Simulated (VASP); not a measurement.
Input of a VASP 6.6.1 run:

Contents of INCAR:

```
SYSTEM = BaGaSnH
ALGO = Fast
EDIFF = 1E-8
ENCUT = 520
GGA = PE
ISIF = 2
ISMEAR = -1
LASPH = .True.
LCHARG = .False.
LEFG = .True.
LREAL = .False.
LWAVE = .False.
NBANDS = 27
NELM = 100
PREC = Accurate
SIGMA = 0.02
```

File KPOINTS:

```
k-points
0
Gamma
  6 6 5
  0 0 0
```

POSCAR

```
BaGaSnH
1.0
    4.5914004162      0.0000000000      0.0000000000
   -2.2957002081      3.9762693993      0.0000000000
    0.0000000000      0.0000000000      5.4257000000
Ba Ga Sn H
1 1 1 1
Direct
    0.3333333333      0.6666666667      0.0000000000
    0.0000000000      0.0000000000      0.5877000000
    0.6666666667      0.3333333333      0.4594000000
    0.0000000000      0.0000000000      0.9092000000
```

Potentials or basis: VASP PAW PBE potentials, release 64 (Ba_sv, Ga_d, Sn_d, H).

Command:

```console
$ cat potpaw_PBE.64/Ba_sv/POTCAR potpaw_PBE.64/Ga_d/POTCAR potpaw_PBE.64/Sn_d/POTCAR potpaw_PBE.64/H/POTCAR > POTCAR
$ mpirun -np 1 vasp_std > vasp.out
```

Task: Estimate the largest force.

Result: 0.026 eV/Å.

Task: What does it give for the pressure?

Result: 0.2 GPa.

Task: What does it give for the band gap on the k mesh?

Result: 0.36 eV, direct.

Stress tensor (GPa, compression positive):
```
 0.35  0.00  0.00
 0.00  0.35  0.00
 0.00  0.00 -0.07
```

Caveat: spin-orbit coupling is left out, which moves the levels of the heavy elements; an odd mesh through Γ misses points on the zone boundary, where band edges often lie.

Timing: the VASP run behind this (4 atoms in its input) took 90 s on one MPI rank of Intel Xeon 6975P-C (Granite Rapids). The host was shared, so the time is rough.
